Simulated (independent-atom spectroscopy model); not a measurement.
Li₂CaGeO₄: calculated X-ray and electron spectroscopy data

Density 3.631 g/cm³ (from a cell in the Crystallography Open Database); formula mass 191 g/mol; mass fractions Li 7.3 %, Ca 21.0 %, Ge 38.1 %, O 33.6 %.

**X-ray fluorescence.** Simulated primary fluorescence of a thick homogeneous sample (Sherman equation, xraylib cascade cross sections); no secondary enhancement or detector response. Only a fixed set of main lines is modelled (Kα, Kβ; from Sc Lℓ, Lη, Lα, Lβ1-4,6,15, Lγ1-3; from Gd Mα and Mβ, which are rough), and Siegbahn partners within 80 eV are merged at their weighted mean. Lines under 1 keV or 0.3 % are left out.

Conditions: 20.216 keV photons, incidence 30°, take-off 60° from the surface.

```
energy (keV)  assignment  relative intensity  depth (μm)
       3.690    Ca Kα1,2                 1.2         7.5
       9.876    Ge Kα1,2               100.0          34
      10.980    Ge Kβ1,3                16.6          40
      11.101      Ge Kβ2                0.37          40
```

The depth is the 1/e sampling depth of each line in this geometry.

**Photon attenuation.** Computed as the mass-weighted sum of elemental attenuation coefficients from the Elam tables.

```
hν (keV)  μ/ρ (cm²/g)  half-value layer (mm)  photo (%)  coherent (%)  incoherent (%)
    8.84        50.53                 0.0378       97.8           2.1             0.2
      20        19.14                 0.0998       97.4           2.0             0.7
      80       0.5052                   3.78       64.6           7.9            27.4
   122.1       0.2382                   8.01       38.0           7.9            54.2
   140.5       0.1985                   9.62       29.7           7.3            63.0
     150       0.1843                   10.4       26.3           6.9            66.8
     295       0.1102                   17.3        5.8           3.2            91.0
     356      0.09986                   19.1        3.8           2.4            93.8
     368      0.09821                   19.4        3.5           2.3            94.2
   661.7      0.07417                   25.7        1.0           1.0            98.0
```

**Electron-excited X-ray lines.** Line intensities are computed for a thin foil, without absorption or detector efficiency. Only a fixed set of main lines is modelled (Kα, Kβ; from Sc Lℓ, Lη, Lα, Lβ1-4,6,15, Lγ1-3; from Gd Mα and Mβ, which are rough), and Siegbahn partners within 80 eV are merged at their weighted mean. Lines under 0.5 % are left out.

Conditions: 200 keV beam, spectrum up to 10 keV.

```csv
energy (keV),assignment,relative intensity
0.525,"O Kα1,2",100.0
1.037,Ge Lℓ,2.4
1.068,Ge Lη,0.91
1.188,"Ge Lα1,2",49.0
1.219,Ge Lβ1,20.7
1.291,"Ge Lβ3,4",2.7
3.690,"Ca Kα1,2",49.1
4.013,"Ca Kβ1,3",6.2
9.876,"Ge Kα1,2",41.2
```

**Photoelectron survey.** Simulated survey. Each area is atoms × Dirac-Hartree-Slater cross section × dipole angular factor (unpolarised light) × TPP-2M mean free path, with flat transmission and tabulated elemental binding energies, so there are no chemical shifts. The TPP-2M gap parameter is set to 0, which shortens the paths if the solid is an insulator. At this photon energy non-dipole terms are ignored and TPP-2M is extrapolated. Listed are full shells bound by more than 14 eV, with kinetic energy above 150 eV and area above 1 % of the strongest (a doublet is listed only if both partners pass the cuts on binding and kinetic energy, and then whole if its stronger partner passes 1 %); Auger lines and the 2s levels of N, O and F are left out, and shallow levels are bands in real solids.

Conditions: photon energy 9251.7 eV, 60° between source and analyser.

```tsv
binding energy (eV)	assignment	relative intensity
44.3	Ca 3s	1.5
120.8	Ge 3p3/2	4.2
124.9	Ge 3p1/2	2.3
180.1	Ge 3s	8.3
346.2	Ca 2p3/2	2.2
349.7	Ca 2p1/2	1.2
438.4	Ca 2s	10.9
532.0	O 1s	15.8
1217.0	Ge 2p3/2	28.2
1248.1	Ge 2p1/2	15.6
1414.6	Ge 2s	48.5
4038.5	Ca 1s	100.0
```
